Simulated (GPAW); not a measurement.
The system is CsH.

```
Cs H
1.0
     0.00000    3.18800    3.18800
     3.18800    0.00000    3.18800
     3.18800    3.18800    0.00000
Cs H
1 1
Direct
  0.00000 0.00000 0.00000
  0.50000 0.50000 0.50000
```

```yaml
Program: GPAW 26.7.0
Task: single point
Functional: PBEsol
Potentials_or_basis: PAW data sets generated in the run's folder for this functional
Cutoff: 600 eV
Basis: pw
k_mesh: 7 × 7 × 7
Occupations: fermi-dirac, width 0.05 eV
Spin: no spin polarisation
```

On this cell: pressure -0.5 GPa; largest force zero by symmetry; band gap on the k mesh 2.40 eV, direct.

The same run follows on a disturbed copy (atoms moved at random, drawn with an rms of 0.05 Å):

```
Cs H
1.0
     0.00000    3.18800    3.18800
     3.18800    0.00000    3.18800
     3.18800    3.18800    0.00000
Cs H
1 1
Direct
  0.00209 0.00962 0.00221
  0.50240 0.49244 0.50701
```

Question: What does the disturbed cell give?

Answer: The energy moves by +0.6 meV/atom; pressure -0.5 GPa; largest force 0.033 eV/Å; band gap on the k mesh 2.40 eV, direct.

Forces in eV/Å, atoms in the order of the input:
```
Cs  -0.019  0.008 -0.026
H    0.019 -0.008  0.026
```

Caveats: spin-orbit coupling is left out, which moves the levels of the heavy elements; an odd mesh through Γ misses points on the zone boundary, where band edges often lie.

Cost: of two timed runs behind this (PBEsol single point; inputs of 2 atoms), the shorter took 13 s of wall time and the longer 70 s, on one thread of AMD EPYC 7R43 (Zen 3). The hosts were shared with other jobs.
